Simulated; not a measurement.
# Cs2InAgCl6 (Fm-3m): settings compared

The runs below take Cs2InAgCl6 through relaxation of cell and atoms, with PBEsol+D4, LDA.

All numbers are computed with an electronic-structure code; they aren't measurements. Logs are shortened: lines on timing, memory, paths and dates and some standing lists are left out, and cuts for length are marked.

### Step 1. The crystal as given

Symmetry: Fm-3m, No. 225, cubic system. The conventional cell has a = 10.469 Å, b = 10.469 Å, c = 10.469 Å, α = 90.00°, β = 90.00°, γ = 90.00°. Around Cs (site symmetry -43m) lie 12 Cl at 3.70 Å. In (site symmetry m-3m) has 6 Cl at 2.51 Å as nearest neighbours. Ag (site symmetry m-3m) is surrounded by 6 Cl at 2.72 Å. Around Cl (site symmetry 4mm) lie 1 In at 2.51 Å and 1 Ag at 2.72 Å.

### Step 2. Relaxation of cell and atoms, PBEsol+D4

input.yaml

```yaml
crystal:
  lattice:
    - [0.0, 5.2345, 5.2345]
    - [5.2345, 0.0, 5.2345]
    - [5.2345, 5.2345, 0.0]
  atoms:
    - { symbol: Cs, position: [0.75, 0.75, 0.75] }
    - { symbol: Cs, position: [0.25, 0.25, 0.25] }
    - { symbol: In, position: [0.0, 0.0, 0.0] }
    - { symbol: Ag, position: [0.5, 0.5, 0.5] }
    - { symbol: Cl, position: [0.76021, 0.76021, 0.23979] }
    - { symbol: Cl, position: [0.23979, 0.23979, 0.76021] }
    - { symbol: Cl, position: [0.76021, 0.23979, 0.76021] }
    - { symbol: Cl, position: [0.23979, 0.76021, 0.76021] }
    - { symbol: Cl, position: [0.23979, 0.76021, 0.23979] }
    - { symbol: Cl, position: [0.76021, 0.23979, 0.23979] }
hamiltonian:
  xc: pbesol
  pseudopotentials: { kind: paw }
  dispersion: d4
kpoints:
  mp_grid: { grid: [4, 4, 4] }
scf:
  occupations: { method: fermi_dirac, width: 0.05 }
output:
  forces: true
  stress: true
  eigenvalues: true
  write_density: true
  write_potential: true
  elf: true
  volumetric_format: npy
relax:
  f_tol: 0.01
  max_steps: 40
  cell: { stress_tol: 0.05 }
```

Potentials or basis: built-in PAW.

On the command line:

```console
dft run input.yaml --threads 4 --pin off --max-ram 11264MiB --backend cpu --events-out ev --progress --plain --runs-dir out
```

Log:

```text
Warning: RAYON_NUM_THREADS=4 ignored (pool sized by the plan → 4); use --threads N
Engine: dft, x86_64-unknown-linux-gnu
Pseudopotentials: kind: paw
Pseudopotential: Cs, paw, valence charge 9, recommended cutoff 420 eV (normal), Cs.paw
Pseudopotential: In, paw, valence charge 13, recommended cutoff 420 eV (normal), In.paw
Pseudopotential: Ag, paw, valence charge 19, recommended cutoff 420 eV (normal), Ag.paw
Pseudopotential: Cl, paw, valence charge 7, recommended cutoff 420 eV (normal), Cl.paw
Functional definition: PBEsol
  exchange = pbesol_x
  correlation = pbesol_c
Crystal: 10 atoms, lattice volume = 286.850 Å³
Basis set: ecut = 420 eV, 5601 PW (Γ), exchange–correlation on 100×100×100 points (8 copies of the dense FFT grid, shifted against one another)
Bands: 56, of which v1, the nominal top of the filled ones, is band 46 counted from 1 (45 counted from 0)
Symmetry: 48 space group operations
Space group: Fm-3m (ITA 225), of the structure as read, at distance tolerance 6.6e-5 Å
k-points: 8 of 64
Non-local potential: Cs, projectors of the file, l = 0: 3, l = 1: 2, l = 2: 2, l = 3: 2
Non-local potential: In, projectors of the file, l = 0: 2, l = 1: 2, l = 2: 2, l = 3: 2
Non-local potential: Ag, projectors of the file, l = 0: 3, l = 1: 2, l = 2: 2, l = 3: 1
Non-local potential: Cl, projectors of the file, l = 0: 2, l = 1: 2, l = 2: 2
PAW form: soft (Blöchl's): semilocal exchange-correlation on the pseudo side does not see the compensation charge
PAW frozen core: Cs, regenerated for the run's functional, and the local potential with it (the file was generated under x = pbe(κ = 0.804, μ = 0.2195149727645171), c = pbe(β = 0.06672455060314922))
PAW frozen core: In, regenerated for the run's functional, and the local potential with it (the file was generated under x = pbe(κ = 0.804, μ = 0.2195149727645171), c = pbe(β = 0.06672455060314922))
PAW frozen core: Ag, regenerated for the run's functional, and the local potential with it (the file was generated under x = pbe(κ = 0.804, μ = 0.2195149727645171), c = pbe(β = 0.06672455060314922))
PAW frozen core: Cl, regenerated for the run's functional, and the local potential with it (the file was generated under x = pbe(κ = 0.804, μ = 0.2195149727645171), c = pbe(β = 0.06672455060314922))
PAW one-centre angular grid: Cs, 194 points (default); XC on 64 Gauss nodes
PAW one-centre angular grid: In, 590 points (default); XC on 64 Gauss nodes
PAW one-centre angular grid: Ag, 590 points (default); XC on 64 Gauss nodes
PAW one-centre angular grid: Cl, 110 points (default); XC on 64 Gauss nodes
Initial density: superposition of atomic densities (neutral atoms: chi_scale 0, normalization atom), corrected by the library's trained network
Initial wavefunctions: pseudopotential atomic-orbital guess
Functional: x = pbesol(κ = 0.804, μ = 0.12345679012345678), c = pbesol(β = 0.046)
SCF iter   1: F=—  HF=-30599.176686 eV  |F-HF|=—  |Δ(HF+E_count)|=         —  Δρ=4.59e-3  dr2=7.80e-2  ethr=1.77e-3  ⟨swp⟩=8.5  Hψ=1972  notcnv=0  defer=7
preconditioner: auto → Resta (q_TF=auto, 2.257 Å⁻¹)  ε∞=3.5  [insulator: Δε(μ)=0.953 eV  Ē_g=12.692 eV  σ=0.050 eV  W_gap=1.00  n_scr=58 (ndim 8)  ℏωp=20.1 eV  f_vac=0.035  D(μ)=0.00/eV (n_scr^D=0)  ε∞_Penn≈3.5]
SCF iter   2: F=—  HF=-30599.155751 eV  |F-HF|=—  |Δ(HF+E_count)|=   2.09e-2  Δρ=1.65e-3  dr2=9.64e-3  ethr=8.48e-5  ⟨swp⟩=2.0  Hψ=795  notcnv=0  defer=22
SCF iter   3: F=—  HF=-30599.153930 eV  |F-HF|=—  |Δ(HF+E_count)|=   1.82e-3  Δρ=5.75e-4  dr2=8.02e-4  ethr=1.05e-5  ⟨swp⟩=2.0  Hψ=746  notcnv=0  defer=22
SCF iter   4: F=—  HF=-30599.154023 eV  |F-HF|=—  |Δ(HF+E_count)|=   9.29e-5  Δρ=2.23e-4  dr2=1.22e-4  ethr=8.72e-7  ⟨swp⟩=2.0  Hψ=782  notcnv=0  defer=22
SCF iter   5: F=—  HF=-30599.154108 eV  |F-HF|=—  |Δ(HF+E_count)|=   8.52e-5  Δρ=3.63e-5  dr2=4.42e-6  ethr=1.32e-7  ⟨swp⟩=2.0  Hψ=654  notcnv=0  defer=22
SCF iter   6: F=—  HF=-30599.154030 eV  |F-HF|=—  |Δ(HF+E_count)|=   7.84e-5  Δρ=1.27e-5  dr2=5.36e-7  ethr=4.80e-9  ⟨swp⟩=2.0  Hψ=759  notcnv=0  defer=22
SCF iter   7: F=-30599.154031 eV  HF=-30599.154031 eV  |F-HF|=2.38e-8  |Δ(HF+E_count)|=   8.63e-7  Δρ=2.69e-6  dr2=3.71e-8  ethr=1.09e-10  ⟨swp⟩=17.9  Hψ=3677  notcnv=0
SCF 1 converged in 7 iterations: F = -30599.154031 eV  dr2 = 3.71e-8
relax step   1: F+E_penalty+E_count = -30599.15403072 eV  Δ(F+E_penalty+E_count) = +0.000e0 eV  max|allowed force component| = 3.234e-1 eV/Å  Δτ_max = 0.0000 Å  P = -0.939 GPa  Ω = 286.850 Å³  (7 SCF iters, dr2 threshold 1.00e-7 eV, accepted)
[... 44 lines left out ...]
basis re-selected at this cell: Δ(F+E_penalty+E_count) = +9.893e-4 eV, ΔP = +0.000 GPa vs the last step (what re-selecting the basis moved, of the pressure what is left beyond the Pulay correction that the steps carried, after the strain that the cell walked since its last selection, with what the two solves' SCF thresholds leave and, on support functions, any second-order correction that the steps lacked; it is no measure of the basis error at this ecutwfc). This SCF's stress stands 3.34e-4 GPa from its target on what of the cell is left free (relax.cell.stress_tol is 5.00e-2 GPa) and its largest allowed force component is 1.53e-3 eV/Å (relax.f_tol is 1.00e-2 eV/Å): within both
SCF converged after 5 iterations
Free energy (F): -30599.244710 eV
Harris-Foulkes:  -30599.244710 eV  (|F-HF|=0.00e0)
Internal energy: -30599.244668 eV  (E = F + TS)
E sigma→0 (E₀):  -30599.244689 eV
Entropy (-TS):   -0.000042 eV (-0.004 meV/atom)
Fermi energy:    5.216200 eV
--- Per-component energies (eV) ---
  E_band       = -638.327314
  E_kinetic    = 2025.029133
  E_local      = -7471.594512  (includes V_loc(G=0)·N_el)
  E_nonlocal   = 693.902804
  E_hartree    = 3090.001316
  E_xc         = -1377.113678
  E_vxc        = -1313.454736  (∫ρ·V_xc dr)
  E_paw        = -21743.769019  (= ΣΔE_a)
  E_vpaw       = -752.213209  (= ΣTr[D̂ρ^β])
  E_aug_tail   = 0.000874  (compensation charges beyond the density's cutoff)
  E_ewald      = -5815.797575
  E_disp       = -1.221564  (pairwise vdW)
  E_core_change = 1.317554  (= ΣΔE_core)
  E_smearing   = -0.000042  (= −TS)
  E_closure    = 0.000000  (closes the sum)
  Σ components = -30599.244710   (vs F -30599.244710, Δ=0.00e0)
--- Forces (eV/Å), atoms counted from 1 ---
  atom   1  Cs     0.00000000    -0.00000000    -0.00000000
  atom   2  Cs    -0.00000000     0.00000000     0.00000000
  atom   3  In    -0.00000000    -0.00000000    -0.00000000
  atom   4  Ag     0.00000000    -0.00000000     0.00000000
  atom   5  Cl    -0.00000000    -0.00000000    -0.00153166
  atom   6  Cl     0.00000000     0.00000000     0.00153166
  atom   7  Cl     0.00000000    -0.00153166     0.00000000
  atom   8  Cl    -0.00153166    -0.00000000    -0.00000000
  atom   9  Cl     0.00000000     0.00153166    -0.00000000
  atom  10  Cl     0.00153166     0.00000000     0.00000000
  max |Σ_I F_I| component: 8.46e-18 eV/Å
--- Stress (GPa, compression-positive) ---
       -0.000334      -0.000000      -0.000000
        0.000000      -0.000334       0.000000
       -0.000000       0.000000      -0.000334
  P = ⅓ Tr σ = -0.0003 GPa (-0.003 kbar)
--- Band table (eV; the first three rows and the last of 8) ---
  k-point 0: bands = ["-84.8818", "-48.4372", "-48.4372", "-48.4372", "-15.0235", "-14.9972", "-9.9775", "-9.9775", "-9.8971", "-9.3140", "-9.3140", "-9.3140", "-8.9651", "-8.9651", "-8.9651", "-8.1596", "-8.1596", "-2.1106", "-2.1106", "-2.1106", "-1.9424", "-1.9424", "-1.9424", "-1.6996", "0.8688", "0.8688", "0.8688", "1.2328", "1.2328", "1.7575", "1.7575", "1.7575", "2.9359", "2.9359", "2.9359", "3.1464", "3.1464", "3.1464", "3.2819", "3.2819", "3.2819", "3.6095", "3.6095", "3.6095", "4.7747", "4.7747", "5.5398", "9.6575", "9.6575", "9.6575", "9.7274", "9.9498", "9.9498", "11.1938", "11.1938", "11.1938"]
  k-point 1: bands = ["-84.8818", "-48.4372", "-48.4372", "-48.4372", "-15.0187", "-15.0001", "-9.9869", "-9.9869", "-9.8456", "-9.4014", "-9.2948", "-9.2948", "-8.9650", "-8.9650", "-8.9648", "-8.1757", "-8.1757", "-2.0552", "-2.0552", "-1.9813", "-1.9312", "-1.9312", "-1.8627", "-1.4592", "0.4837", "0.6115", "0.6115", "1.6731", "1.6986", "1.6986", "1.7908", "1.7908", "2.5962", "2.6604", "2.6604", "3.0212", "3.1913", "3.1913", "3.2098", "3.3240", "3.3240", "3.4263", "3.4263", "3.5041", "4.4419", "4.4419", "6.3276", "9.4055", "10.2710", "10.3584", "10.3584", "10.3877", "10.3877", "11.3067", "11.5572", "11.5572"]
  k-point 2: bands = ["-84.8818", "-48.4372", "-48.4372", "-48.4372", "-15.0084", "-15.0084", "-9.9960", "-9.9960", "-9.7620", "-9.5202", "-9.2755", "-9.2755", "-8.9649", "-8.9649", "-8.9646", "-8.1922", "-8.1922", "-1.9632", "-1.9632", "-1.9553", "-1.9553", "-1.8109", "-1.8053", "-1.1143", "0.0224", "0.4800", "0.4800", "1.6462", "1.8173", "1.8173", "2.0436", "2.2179", "2.2179", "2.4871", "2.4871", "2.8655", "2.8655", "3.1678", "3.1907", "3.3145", "3.3200", "3.3200", "3.3788", "3.3788", "4.1581", "4.1581", "7.3351", "8.6183", "10.9632", "11.0604", "11.0604", "11.1189", "11.1785", "11.1785", "11.9777", "11.9777"]
  k-point 7: bands = ["-84.8818", "-48.4372", "-48.4372", "-48.4372", "-15.0077", "-15.0077", "-10.0532", "-9.9895", "-9.7433", "-9.3644", "-9.3244", "-9.3244", "-8.9647", "-8.9647", "-8.9647", "-8.2710", "-8.1793", "-1.9012", "-1.9012", "-1.8880", "-1.8846", "-1.8221", "-1.8215", "-1.1850", "0.2896", "0.9801", "0.9801", "1.1873", "1.5911", "1.5911", "1.7397", "1.8942", "2.4562", "2.4562", "2.6021", "2.7063", "2.7220", "2.7220", "2.7676", "3.1719", "3.1719", "3.4863", "3.4863", "3.5985", "3.7654", "4.2940", "8.2472", "9.6358", "11.3279", "11.3279", "11.6991", "11.6991", "11.7893", "11.7893", "11.8825", "11.9436"]
--- Relaxed structure (4 steps of the walk, 4 accepted, 1 SCFs on fresh bases) ---
  F+E_penalty+E_count = -30599.24470974 eV   max|allowed force component| = 1.532e-3 eV/Å   (the final SCF, on the basis selected at the relaxed cell)
  cell:  # Å, volume = 274.0776 Å³
    - [-1.2738430082238982e-35, 5.1556236062229175, 5.1556236062229175]
    - [5.1556236062229175, 2.0381488131582345e-34, 5.1556236062229175]
    - [5.1556236062229175, 5.1556236062229175, -1.273843008223896e-35]
  atoms:
    - { symbol: Cs, position: [0.7499999999999999, 0.7499999999999999, 0.7499999999999999] }
    - { symbol: Cs, position: [0.24999999999999997, 0.24999999999999997, 0.24999999999999997] }
    - { symbol: In, position: [-5.157442753823483e-19, 2.7133534166701797e-19, 1.1806194255740394e-19] }
    - { symbol: Ag, position: [0.49999999999999994, 0.49999999999999994, 0.49999999999999994] }
    - { symbol: Cl, position: [0.7555075210806529, 0.7555075210806529, 0.24449247891934733] }
    - { symbol: Cl, position: [0.24449247891934717, 0.24449247891934717, 0.755507521080653] }
    - { symbol: Cl, position: [0.7555075210806529, 0.24449247891934733, 0.7555075210806529] }
    - { symbol: Cl, position: [0.24449247891934733, 0.7555075210806529, 0.7555075210806529] }
    - { symbol: Cl, position: [0.24449247891934717, 0.755507521080653, 0.2444924789193471] }
    - { symbol: Cl, position: [0.755507521080653, 0.24449247891934717, 0.2444924789193471] }
```

Run time: 31 s. Hardware: 4 threads of AMD EPYC, shared host; peak memory 0.89 GiB.

Results:

```yaml
Free_energy: -30599.2447 eV
Relaxed_volume: 27.41 Å³/atom
Relaxed_cell: a = 7.291 Å, b = 7.291 Å, c = 7.291 Å, α = 60.00°, β = 60.00°, γ = 60.00°
Space_group_after_relaxing_to_0.05_Å: Fm-3m (No. 225)
Energy_gained_by_relaxing: 9.1 meV/atom
Ionic_steps: 5
Pressure_after_relaxing: 0.0 GPa
Band_gap_on_the_k_mesh: 0.77 eV, direct
```

The path:
| step | energy change (eV) | largest force (eV/Å) | volume (Å³) |
| --- | --- | --- | --- |
| 1 | 0.0000 | 0.3234 | 286.85 |
| 2 | -0.0872 | 0.0804 | 276.53 |
| 3 | -0.0916 | 0.0143 | 274.19 |
| 4 | -0.0917 | 0.0014 | 274.08 |
| 5 | -0.0907 | 0.0015 | 274.08 |

Final structure:
```
CELL_PARAMETERS angstrom
0.00000 5.15562 5.15562
5.15562 0.00000 5.15562
5.15562 5.15562 0.00000
ATOMIC_POSITIONS crystal
Cs 0.75000 0.75000 0.75000
Cs 0.25000 0.25000 0.25000
In 0.00000 0.00000 0.00000
Ag 0.50000 0.50000 0.50000
Cl 0.75551 0.75551 0.24449
Cl 0.24449 0.24449 0.75551
Cl 0.75551 0.24449 0.75551
Cl 0.24449 0.75551 0.75551
Cl 0.24449 0.75551 0.24449
Cl 0.75551 0.24449 0.24449
```

Caveat: the plane-wave basis is chosen anew once the cell has moved, so the energies of steps on either side of that aren't comparable; spin-orbit coupling is left out, which moves the levels of the heavy elements; the PAW data sets come from PBE, with cores solved anew for the run's functional, which leaves a small shift of forces and pressure.

### Step 3. Relaxation of cell and atoms, LDA

Changes to input.yaml since step 2:

```diff
@@ -17,5 +17,4 @@
 hamiltonian:
-  xc: pbesol
+  xc: lda
   pseudopotentials: { kind: paw }
-  dispersion: d4
 kpoints:
```

Potentials or basis: built-in PAW.

On the command line:

```console
dft run input.yaml --threads 4 --pin off --max-ram 11264MiB --backend cpu --events-out ev --progress --plain --runs-dir out
```

Run time: 21 s. Hardware: 4 threads of Intel Xeon Platinum 8259CL at 2.50GHz (Skylake/Cascade Lake), shared host; peak memory 0.85 GiB.

It converged, with:

```yaml
Free_energy: -30203.5355 eV
Relaxed_volume: 26.48 Å³/atom
Relaxed_cell: a = 7.208 Å, b = 7.208 Å, c = 7.208 Å, α = 60.00°, β = 60.00°, γ = 60.00°
Space_group_after_relaxing_to_0.05_Å: Fm-3m (No. 225)
Energy_gained_by_relaxing: 23.0 meV/atom
Ionic_steps: 5
Pressure_after_relaxing: 0.0 GPa
Band_gap_on_the_k_mesh: 0.60 eV, direct
```

Step by step:
```tsv
step	energy change (eV)	largest force (eV/Å)	volume (Å³)
1	0.0000	0.3125	286.85
2	-0.2263	0.0755	267.35
3	-0.2309	0.0194	263.93
4	-0.2313	0.0000	264.76
5	-0.2300	0.0004	264.76
```

Final structure:
```
Cs In Ag Cl
1.0
     0.00000    5.09652    5.09652
     5.09652    0.00000    5.09652
     5.09652    5.09652    0.00000
Cs In Ag Cl
2 1 1 6
Direct
  0.75000 0.75000 0.75000
  0.25000 0.25000 0.25000
  0.00000 0.00000 0.00000
  0.50000 0.50000 0.50000
  0.75440 0.75440 0.24560
  0.24560 0.24560 0.75440
  0.75440 0.24560 0.75440
  0.24560 0.75440 0.75440
  0.24560 0.75440 0.24560
  0.75440 0.24560 0.24560
```

Levels at points of the mesh, in eV from the valence-band top:
```tsv
k point	band 43	band 44	band 45	band 46	band 47	band 48	band 49	band 50
(0.00, 0.00, 0.00)	-1.25	-1.25	0.00	0.00	0.60	4.70	4.70	4.70
(0.00, 0.00, -0.50)	-1.50	-1.50	-0.67	-0.67	2.44	3.78	6.01	6.08
(0.00, -0.50, -0.50)	-1.28	-1.28	-1.28	-0.01	3.43	5.96	6.05	6.05
```

Caveat: the plane-wave basis is chosen anew once the cell has moved, so the energies of steps on either side of that aren't comparable; spin-orbit coupling is left out, which moves the levels of the heavy elements; the PAW data sets come from PBE, with cores solved anew for the run's functional, which leaves a small shift of forces and pressure.
